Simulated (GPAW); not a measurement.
# CuO (Tenorite) (C2/c) in GPAW: notebook

The runs below take CuO (Tenorite) through single point, with PBE, LDA.

Everything below comes from runs of GPAW 26.7.0. Logs are shortened: lines on timing, memory, paths and dates and some standing lists are left out, and cuts for length are marked. The log counts tension as positive stress, the text compression.

## (1) The crystal as given

It takes space group C2/c (No. 15, monoclinic). The conventional cell has a = 4.684 Å, b = 3.423 Å, c = 5.129 Å, α = 90.00°, β = 99.54°, γ = 90.00°. Cu (site symmetry -1) has 4 O at 1.95 to 1.96 Å as nearest neighbours. Around O (site symmetry 2) lie 4 Cu at 1.95 to 1.96 Å.

## (2) Single point, PBE

run.py

```python
from ase.dft.bandgap import bandgap
from ase.io import read, write
from ase.units import GPa
from gpaw import GPAW, PW

atoms = read('CuO.xyz')

calc = GPAW(mode=PW(600),
            xc='PBE',
            kpts={'size': (8, 8, 4), 'gamma': True},
            occupations={'name': 'fermi-dirac', 'width': 0.05},
            nbands=33,
            maxiter=120,
            txt='gpaw.txt')
atoms.calc = calc
energy = atoms.get_potential_energy()
forces = atoms.get_forces()
stress = atoms.get_stress()
calc.write('gs.gpw')
write('result.traj', atoms)
print(f'Energy: {energy:.6f} eV')
print('Forces (eV/A):')
print(forces.round(4))
print('Stress (GPa):', (stress / GPa).round(3))
print('Fermi level:', round(calc.get_fermi_level(), 4), 'eV')
print(f'Gap: {bandgap(calc)[0]:.4f} eV, direct: {bandgap(calc, direct=True)[0]:.4f} eV')
```

CuO.xyz

```xyz
4
Lattice="2.3418500000 -1.7113000000 0.0000000000 2.3418500000 1.7113000000 0.0000000000 -0.8500274268 0.0000000000 5.0578693947" Properties=species:S:1:pos:R:3 pbc="T T T"
Cu     0.7459112866     -0.8556500000      2.5289346974
Cu     1.1709250000      0.8556500000      0.0000000000
O      1.7043294299      0.2792841600      3.7934020460
O      2.1293431433     -0.2792841600      1.2644673487
```

Potentials or basis: GPAW PAW data sets (gpaw-data 1.2.1), pw.

The run is started by

```
$ OMP_NUM_THREADS=1 python run.py
```

gpaw.txt:

```text
__  _  _
 | _ |_)|_||  |
 |__||  | ||/\| - 26.7.0

Input parameters:
  mode=PW(ecut=600.0),
  kpts=MonkhorstPack(size=(8, 8, 4), gamma=True),
  maxiter=120,
  nbands=33,
  occupations=Occupations(name='fermi-dirac', width=0.05),
  xc=XC(name='PBE')

Diagonalizing LCAO Hamiltonian
Converting LCAO to pw mode

          O

       Cu
           O
         Cu

Atoms  # Å, Bohr magnetons
|   | symbol |        x |         y |        z |    initial magnetic moments |
|---|--------|----------|-----------|----------|-----------------------------|
| 0 |     Cu | 0.745911 | -0.855650 | 2.528935 | ( 0.0000,  0.0000,  0.0000) |
| 1 |     Cu | 1.170925 |  0.855650 | 0.000000 | ( 0.0000,  0.0000,  0.0000) |
| 2 |      O | 1.704329 |  0.279284 | 3.793402 | ( 0.0000,  0.0000,  0.0000) |
| 3 |      O | 2.129343 | -0.279284 | 1.264467 | ( 0.0000,  0.0000,  0.0000) |

Unit cell  # Å
| periodic |         x |         y |        z |  lengths |    angles |
|----------|-----------|-----------|----------|----------|-----------|
|      yes |  2.341850 | -1.711300 | 0.000000 | 2.900484 | 97.690119 |
|      yes |  2.341850 |  1.711300 | 0.000000 | 2.900484 | 97.690119 |
|      yes | -0.850027 |  0.000000 | 5.057869 | 5.128800 | 72.314715 |

Number of symmetries: 2
Symmetry operations  # r_c * U_cc + t_c -> r_c
|   | kind |            matrix            |
|---|------|------------------------------|
| 0 |  E   |  1, 0, 0,  0, 1, 0,  0, 0, 1 |
| 1 |  i   | -1, 0, 0,  0,-1, 0,  0, 0,-1 |

BZ-sampling:
  Number of BZ points: 256
  Number of IBZ points: 132

  Monkhorst-Pack size: [8, 8, 4]
  Monkhorst-Pack shift: [0.0625, 0.0625, 0.125]

K-points  # in reciprocal-cell coordinates
|     |                                coordinates |     weight |
|-----|--------------------------------------------|------------|
|   0 | (  0.00000000,   0.00000000,   0.00000000) | 0.00390625 |
|   1 | (  0.00000000,   0.00000000,   0.25000000) | 0.00781250 |
|   2 | (  0.00000000,   0.00000000,   0.50000000) | 0.00390625 |
|   3 | (  0.00000000,   0.12500000,  -0.25000000) | 0.00781250 |
|   4 | (  0.00000000,   0.12500000,   0.00000000) | 0.00781250 |
|   5 | (  0.00000000,   0.12500000,   0.25000000) | 0.00781250 |
|   6 | (  0.00000000,   0.12500000,   0.50000000) | 0.00781250 |
|   7 | (  0.00000000,   0.25000000,  -0.25000000) | 0.00781250 |
|   8 | (  0.00000000,   0.25000000,   0.00000000) | 0.00781250 |
|   9 | (  0.00000000,   0.25000000,   0.25000000) | 0.00781250 |
| ... |                                            |            |
| 131 | (  0.50000000,   0.50000000,   0.50000000) | 0.00390625 |

Plane wave coefficients: 1365
Cutoff: 600.0 eV

Spin-components: 1 (collinear spins)
Bands:           33
Projectors:      22
Spin-degeneracy: 2
Datatype:        complex128

Parallelization:
  kpt:    1
  domain: 1
  band:   1

Density:
  Valence electrons: 34.0
  Components: 1
  Grid points: [18 18 30]
  Charge: 0.0  # |e|

Potential:
  Grid points: [18 18 30]

species:
  Cu:
    name:    Copper
    Z:       29.0
    valence: 11
    core:    18
    charge:  0.0  # [|e|]
    compensation charges:
      type: gauss
      rc: 0.33  # [Å]
      lmax: 2
    cutoffs:
      filter: 2.06  # [Å]
      core: 2.43  # [Å]
    projectors
    | kind |    occ | energy [eV] | rcut [Å] |
    |------|--------|-------------|----------|
    |   4s |  1.000 |      -4.609 |    1.164 |
    |   4p |  0.000 |      -0.698 |    1.164 |
    |   3d | 10.000 |      -5.039 |    1.058 |
    |    s |        |      22.603 |    1.164 |
    |    p |        |      26.513 |    1.164 |
    |    d |        |      22.172 |    1.058 |

    Using partial waves for Cu as LCAO basis

  O:
    name:    Oxygen
    Z:       8.0
    valence: 6
    core:    2
    charge:  0.0  # [|e|]
    compensation charges:
      type: gauss
      rc: 0.21  # [Å]
      lmax: 2
    cutoffs:
      filter: 1.17  # [Å]
      core: 0.83  # [Å]
    projectors
    | kind |    occ | energy [eV] | rcut [Å] |
    |------|--------|-------------|----------|
    |   2s |  2.000 |     -23.961 |    0.688 |
    |   2p |  4.000 |      -9.029 |    0.598 |
    |    s |        |       3.251 |    0.688 |
    |    p |        |      18.182 |    0.598 |
    |    d |        |       0.000 |    0.619 |

    Using partial waves for O as LCAO basis

Reference energy: -94124.608285  # eV

eigensolver:
  PPCG
  Converge bands: occupied
  niter=2

density mixing:
  MSR1-Mixer
  Pratt-step length: 0.05
  Maximum mixing coefficient: 0.75
  Old densities: 10
  SVD Regularization: 0.005
  Good broyden scale: 1.0
  Trust region scale: 1.0
  Backstep threshold: 4.0
  History deletion threshold: 6.0
  Fourier metric: weight=20.0, sigma=0.015

occupation numbers:
  Fermi-Dirac:
    width: 0.0500  # eV

poisson solver:
  ecut: 4800.0  # eV

xc functional:
  name: PBE with 2 nearest neighbor stencil

convergence criteria:
- Maximum [total energy] change in last 3 cyles: 0.0005 eV / valence electron
- Maximum integral of absolute [dens]ity change: 0.0001 electrons / valence electron
- Maximum integral of absolute [eigenst]ate change: 4e-08 eV^2 / valence electron
maximum number of iterations: 120

SCF iterations
|iter     | |      energy | eigst |  dens |
|---------|-|-------------|-------|-------|
|iter:   1| |  -25.598316 | -0.00 |       |
|iter:   2| |  -23.118340 | -1.94 | -0.89 |
|iter:   3| |  -19.655276 | -1.32 | -0.99 |
|iter:   4| |  -19.602193 | -3.40 | -1.59 |
|iter:   5| |  -19.571808 | -3.25 | -1.75 |
|iter:   6| |  -19.596781 | -3.70 | -2.33 |
|iter:   7| |  -19.566474 | -3.99 | -2.00 |
|iter:   8| |  -19.566455 | -5.97 | -2.99 |
|iter:   9| |  -19.566479c| -5.64 | -3.14 |
|iter:  10| |  -19.566474c| -7.36 | -4.04c|
|iter:  11| |  -19.566474c| -7.43c| -4.68c|

Converged in 11 steps
Energy contributions relative to reference atoms: (reference = -94124.608285)

Energy contributions:
  Kinetic:           2.519450
  Coulomb:          -7.274191
  Zero:              0.402627
  External:          0.000000
  Xc:              -15.205465
  Entropy:          -0.017789
  Spinorbit:         0.000000
  ----------------------------
  Free energy:     -19.575368
  Extrapolated:    -19.566474

dipole moment: (-8.308735, 0.000001, -10.961945)  # |e|*Ang

Fermi level: 6.565
Eigenvalues  # (at kpt = [0.000, 0.000, 0.000])
| band index |      eig [eV] | occ [0-2] |
|------------|---------------|-----------|
|          0 |       -13.387 |     2.000 |
|        ... |               |           |
|          8 |         3.474 |     2.000 |
|          9 |         3.566 |     2.000 |
|         10 |         3.874 |     2.000 |
|         11 |         3.921 |     2.000 |
|         12 |         4.152 |     2.000 |
|         13 |         4.322 |     2.000 |
[... 8 lines left out ...]
|         22 |        22.260 |     0.000 |
|         23 |        22.987 |     0.000 |
|        ... |               |           |
|         32 |        30.138 |     0.000 |

No gap
No difference between direct/indirect transitions

Forces  # eV/Ang
|        x |        y |        z |
|----------|----------|----------|
|  0.00000 |  0.00000 |  0.00000 |  # Cu   0
|  0.00000 |  0.00000 |  0.00000 |  # Cu   1
| -0.00000 | -0.19453 |  0.00002 |  # O    2
|  0.00000 |  0.19453 | -0.00002 |  # O    3

Stress tensor  # eV/Ang^3
|         x |         y |         z |
|-----------|-----------|-----------|
| -0.025360 |  0.000001 |  0.009478 |
|  0.000001 | -0.025812 |  0.000000 |
|  0.009478 |  0.000000 | -0.022841 |

# Writing to gs.gpw (mode='')
```

Run time: 2.5 min. Hardware: 1 thread of Arm Neoverse V1, shared host; peak memory 0.27 GiB.

What came out:

- Free energy: -19.5754 eV
- Pressure: 4.0 GPa
- Largest force: 0.195 eV/Å
- Band gap on the k mesh: none (metal or under the smearing width)

Forces in eV/Å, atoms in the order of the input:
```
Cu   0.000  0.000  0.000
Cu   0.000  0.000  0.000
O    0.000 -0.195  0.000
O    0.000  0.195  0.000
```

Stress tensor (GPa, compression positive):
```
 4.06  0.00 -1.52
 0.00  4.14  0.00
-1.52  0.00  3.66
```

Caveat: with this Cu data set, volumes or pressures lay over 1.5 % or 2 GPa off other programs in two to four cells of ten; the cutoff is short for stress and forces, so pressures can be off by a GPa or more; the run has no spin polarisation; semilocal functionals often make such compounds metallic where correlation or magnetic order opens a gap, which also shifts bond lengths. With open d or f shells a metallic result of PBE can be an artefact of self-interaction; +U or a hybrid may open a gap.

## (3) Single point, LDA (volume scaled by 0.92)

run.py

```python
from ase import Atoms
from ase.dft.bandgap import bandgap
from ase.io import write
from ase.units import GPa
from gpaw import GPAW, PW

atoms = Atoms(['Cu', 'Cu', 'O', 'O'],
              cell=[[2.2776571427, -1.6643912583, 0.0],
                    [2.2776571427, 1.6643912583, 0.0],
                    [-0.8267271773, 0.0, 4.9192272578]],
              scaled_positions=[[0.5, 0.0, 0.5],
                                [0.0, 0.5, 0.0],
                                [0.4184, 0.5816, 0.75],
                                [0.5816, 0.4184, 0.25]],
              pbc=True)

calc = GPAW(mode=PW(650),
            xc='LDA',
            kpts={'size': (7, 7, 4), 'gamma': True},
            occupations={'name': 'fermi-dirac', 'width': 0.05},
            nbands=33,
            convergence={'density': 1e-05, 'energy': 1e-05},
            maxiter=80,
            txt='gpaw.txt')
atoms.calc = calc
energy = atoms.get_potential_energy()
forces = atoms.get_forces()
stress = atoms.get_stress()
calc.write('gs.gpw')
write('result.traj', atoms)
print(f'Energy: {energy:.6f} eV')
print('Forces (eV/A):')
print(forces.round(4))
print('Stress (GPa):', (stress / GPa).round(3))
print('Fermi level:', round(calc.get_fermi_level(), 4), 'eV')
print(f'Gap: {bandgap(calc)[0]:.4f} eV, direct: {bandgap(calc, direct=True)[0]:.4f} eV')
```

Potentials or basis: the program's PAW data sets (release 1.2.1) made for this functional, pw.

The run is started by

```
$ OMP_NUM_THREADS=1 python run.py
```

gpaw.txt:

```text
__  _  _
 | _ |_)|_||  |
 |__||  | ||/\| - 26.7.0

Input parameters:
  mode=PW(ecut=650.0),
  convergence={'density': 1e-05, 'energy': 1e-05},
  kpts=MonkhorstPack(size=(7, 7, 4), gamma=True),
  maxiter=80,
  nbands=33,
  occupations=Occupations(name='fermi-dirac', width=0.05),
  xc=XC(name='LDA')

Diagonalizing LCAO Hamiltonian
Converting LCAO to pw mode

          O

       Cu
          O
         Cu

Atoms  # Å, Bohr magnetons
|   | symbol |        x |         y |        z |    initial magnetic moments |
|---|--------|----------|-----------|----------|-----------------------------|
| 0 |     Cu | 0.725465 | -0.832196 | 2.459614 | ( 0.0000,  0.0000,  0.0000) |
| 1 |     Cu | 1.138829 |  0.832196 | 0.000000 | ( 0.0000,  0.0000,  0.0000) |
| 2 |      O | 1.657612 |  0.271629 | 3.689420 | ( 0.0000,  0.0000,  0.0000) |
| 3 |      O | 2.070975 | -0.271629 | 1.229807 | ( 0.0000,  0.0000,  0.0000) |

Unit cell  # Å
| periodic |         x |         y |        z |  lengths |    angles |
|----------|-----------|-----------|----------|----------|-----------|
|      yes |  2.277657 | -1.664391 | 0.000000 | 2.820979 | 97.690119 |
|      yes |  2.277657 |  1.664391 | 0.000000 | 2.820979 | 97.690119 |
|      yes | -0.826727 |  0.000000 | 4.919227 | 4.988214 | 72.314715 |

Number of symmetries: 2
Symmetry operations  # r_c * U_cc + t_c -> r_c
|   | kind |            matrix            |
|---|------|------------------------------|
| 0 |  E   |  1, 0, 0,  0, 1, 0,  0, 0, 1 |
| 1 |  i   | -1, 0, 0,  0,-1, 0,  0, 0,-1 |

BZ-sampling:
  Number of BZ points: 196
  Number of IBZ points: 99

  Monkhorst-Pack size: [7, 7, 4]
  Monkhorst-Pack shift: [0.0, 0.0, 0.125]

K-points  # in reciprocal-cell coordinates
|     |                                coordinates |     weight |
|-----|--------------------------------------------|------------|
|   0 | (  0.00000000,   0.00000000,   0.00000000) | 0.00510204 |
|   1 | (  0.00000000,   0.00000000,   0.25000000) | 0.01020408 |
|   2 | (  0.00000000,   0.00000000,   0.50000000) | 0.00510204 |
|   3 | (  0.00000000,   0.14285714,  -0.25000000) | 0.01020408 |
|   4 | (  0.00000000,   0.14285714,   0.00000000) | 0.01020408 |
|   5 | (  0.00000000,   0.14285714,   0.25000000) | 0.01020408 |
|   6 | (  0.00000000,   0.14285714,   0.50000000) | 0.01020408 |
|   7 | (  0.00000000,   0.28571429,  -0.25000000) | 0.01020408 |
|   8 | (  0.00000000,   0.28571429,   0.00000000) | 0.01020408 |
|   9 | (  0.00000000,   0.28571429,   0.25000000) | 0.01020408 |
| ... |                                            |            |
|  98 | (  0.42857143,   0.42857143,   0.50000000) | 0.01020408 |

Plane wave coefficients: 1424
Cutoff: 650.0 eV

Spin-components: 1 (collinear spins)
Bands:           33
Projectors:      22
Spin-degeneracy: 2
Datatype:        complex128

Density:
  Valence electrons: 34.0
  Components: 1
  Grid points: [18 18 30]
  Charge: 0.0  # |e|

Potential:
  Grid points: [18 18 30]

species:
  Cu:
    name:    Copper
    Z:       29.0
    valence: 11
    core:    18
    charge:  0.0  # [|e|]
    compensation charges:
      type: gauss
      rc: 0.33  # [Å]
      lmax: 2
    cutoffs:
      filter: 2.06  # [Å]
      core: 2.43  # [Å]
    projectors
    | kind |    occ | energy [eV] | rcut [Å] |
    |------|--------|-------------|----------|
    |   4s |  1.000 |      -4.857 |    1.164 |
    |   4p |  0.000 |      -0.783 |    1.164 |
    |   3d | 10.000 |      -5.324 |    1.058 |
    |    s |        |      22.354 |    1.164 |
    |    p |        |      26.429 |    1.164 |
    |    d |        |      21.887 |    1.058 |

    Using partial waves for Cu as LCAO basis

  O:
    name:    Oxygen
    Z:       8.0
    valence: 6
    core:    2
    charge:  0.0  # [|e|]
    compensation charges:
      type: gauss
      rc: 0.21  # [Å]
      lmax: 2
    cutoffs:
      filter: 1.17  # [Å]
      core: 0.83  # [Å]
    projectors
    | kind |    occ | energy [eV] | rcut [Å] |
    |------|--------|-------------|----------|
    |   2s |  2.000 |     -23.752 |    0.688 |
    |   2p |  4.000 |      -9.195 |    0.598 |
    |    s |        |       3.459 |    0.688 |
    |    p |        |      18.016 |    0.598 |
    |    d |        |       0.000 |    0.619 |

    Using partial waves for O as LCAO basis

Reference energy: -93958.010232  # eV

eigensolver:
  PPCG
  Converge bands: occupied
  niter=2

density mixing:
  MSR1-Mixer
  Pratt-step length: 0.05
  Maximum mixing coefficient: 0.75
  Old densities: 10
  SVD Regularization: 0.005
  Good broyden scale: 1.0
  Trust region scale: 1.0
  Backstep threshold: 4.0
  History deletion threshold: 6.0
  Fourier metric: weight=20.0, sigma=0.015

occupation numbers:
  Fermi-Dirac:
    width: 0.0500  # eV

poisson solver:
  ecut: 5200.0  # eV

xc functional:
  name: None

convergence criteria:
- Maximum integral of absolute [dens]ity change: 1e-05 electrons / valence electron
- Maximum [total energy] change in last 3 cyles: 1e-05 eV / valence electron
- Maximum integral of absolute [eigenst]ate change: 4e-08 eV^2 / valence electron
maximum number of iterations: 80

SCF iterations
|iter     | |      energy | eigst |  dens |
|---------|-|-------------|-------|-------|
|iter:   1| |  -29.275613 | +0.19 |       |
|iter:   2| |  -26.904583 | -1.76 | -0.91 |
|iter:   3| |  -23.472576 | -1.13 | -1.00 |
|iter:   4| |  -23.410932 | -3.24 | -1.63 |
|iter:   5| |  -23.503749 | -2.83 | -1.77 |
|iter:   6| |  -23.354351 | -2.87 | -1.60 |
|iter:   7| |  -23.351125 | -3.64 | -2.47 |
|iter:   8| |  -23.350912 | -5.46 | -2.95 |
|iter:   9| |  -23.350878c| -6.21 | -3.32 |
|iter:  10| |  -23.350880c| -7.54c| -4.21 |
|iter:  11| |  -23.350880c| -8.55c| -4.78 |
|iter:  12| |  -23.350880c| -9.07c| -5.47c|

Converged in 12 steps
Energy contributions relative to reference atoms: (reference = -93958.010232)

Energy contributions:
  Kinetic:          10.594499
  Coulomb:         -13.451372
  Zero:              0.436378
  External:          0.000000
  Xc:              -20.921360
  Entropy:          -0.018050
  Spinorbit:         0.000000
  ----------------------------
  Free energy:     -23.359904
  Extrapolated:    -23.350880

dipole moment: (-8.153943, -0.000000, -10.757720)  # |e|*Ang

Fermi level: 7.356
Eigenvalues  # (at kpt = [0.000, 0.000, 0.000])
| band index |      eig [eV] | occ [0-2] |
|------------|---------------|-----------|
|          0 |       -13.152 |     2.000 |
|        ... |               |           |
|          8 |         3.867 |     2.000 |
|          9 |         3.972 |     2.000 |
|         10 |         4.342 |     2.000 |
|         11 |         4.372 |     2.000 |
|         12 |         4.630 |     2.000 |
|         13 |         4.841 |     2.000 |
[... 8 lines left out ...]
|         22 |        23.381 |     0.000 |
|         23 |        24.044 |     0.000 |
|        ... |               |           |
|         32 |        32.336 |     0.000 |

No gap
No difference between direct/indirect transitions

Forces  # eV/Ang
|        x |        y |        z |
|----------|----------|----------|
|  0.00000 |  0.00000 |  0.00000 |  # Cu   0
|  0.00000 |  0.00000 |  0.00000 |  # Cu   1
| -0.00000 | -0.13045 |  0.00001 |  # O    2
|  0.00000 |  0.13045 | -0.00001 |  # O    3

Stress tensor  # eV/Ang^3
|         x |         y |         z |
|-----------|-----------|-----------|
| -0.045172 | -0.000000 |  0.015191 |
| -0.000000 | -0.039397 | -0.000000 |
|  0.015191 | -0.000000 | -0.049200 |

# Writing to gs.gpw (mode='')
```

Run time: 77 s. Hardware: 1 thread of AMD EPYC 7B13 (Zen 3), shared host; peak memory 0.24 GiB.

What came out:

| Item | Value |
| --- | --- |
| Free energy | -23.3599 eV |
| Pressure | 7.1 GPa |
| Largest force | 0.130 eV/Å |
| Band gap on the k mesh | none (metal or under the smearing width) |

Forces in eV/Å, atoms in the order of the input:
```
Cu   0.000  0.000  0.000
Cu   0.000  0.000  0.000
O    0.000 -0.130  0.000
O    0.000  0.130  0.000
```

Caveat: with this Cu data set, volumes or pressures lay over 1.5 % or 2 GPa off other programs in two to four cells of ten; the cutoff is short for stress and forces, so pressures can be off by a GPa or more; the run has no spin polarisation; semilocal functionals often make such compounds metallic where correlation or magnetic order opens a gap, which also shifts bond lengths.
